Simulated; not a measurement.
## MoIr: what symmetry allows forces and stress to be

```xyz
4
Lattice="4.3082 0.0000 0.0000 0.0000 2.6702 0.0000 0.0000 0.0000 4.5950" Properties=species:S:1:pos:R:3 pbc="T T T"
Mo    1.0770    0.0000    0.7333
Mo    3.2311    0.0000    3.8618
Ir    1.0770    1.3351    3.0429
Ir    3.2311    1.3351    1.5521
```

Method: DFT PBE, scalar-relativistic, plane waves, PAW.

Plane waves to 420 eV, a k mesh through Γ of 10×16×10 on the computed 4-atom cell and Gaussian smearing (0.10 eV); no spin polarisation.

This distorted cell has space group Pmma, with 8 operations.

Question: Without a calculation: in which directions can each atom feel a force?

Answer: A force must be left unchanged by every operation that keeps its atom in place, so it lies in the space that those operations leave fixed. Atoms that the group maps onto each other feel forces of one size.
```tsv
atom	site symmetry	operations at the site	equivalent to atom	allowed force (Cartesian)
Mo1	mm2	4	1	along (0.00, 0.00, 1.00)
Mo2	mm2	4	1	along (0.00, 0.00, 1.00)
Ir3	mm2	4	3	along (0.00, 0.00, 1.00)
Ir4	mm2	4	3	along (0.00, 0.00, 1.00)
```

That leaves 2 independent force components of 12. A relaxation in this cell that keeps the symmetry moves the atoms in these directions alone.

Question: And the stress tensor?

Answer: It must be invariant under the point group, which leaves 3 independent components: yz, xz, xy vanish.

Question: Do the computed values obey this?

Answer: Yes. Forces (eV/Å):
```
Mo1  0.000  0.000  0.905
Mo2  0.000  0.000 -0.905
Ir3  0.000  0.000  1.125
Ir4  0.000  0.000 -1.125
```

Stress (GPa, compression positive, xx yy zz yz xz xy): 48.40 46.37 58.85 0.00 0.00 0.00. The program imposes the same operations on density, forces and stress, so this confirms the analysis and is no independent test of the calculation.

Spin–orbit coupling is left out, which can shift energies with elements as heavy as these.

Time and hardware: the PBE single point behind this (4 atoms in its input) took 13 s of wall time on one thread (processor not recorded). Launch command: `dft run input.yaml --threads 1 --pin off --max-ram 1331MiB --backend cpu --events-out ev --progress --plain --runs-dir out`. The program was a development build.
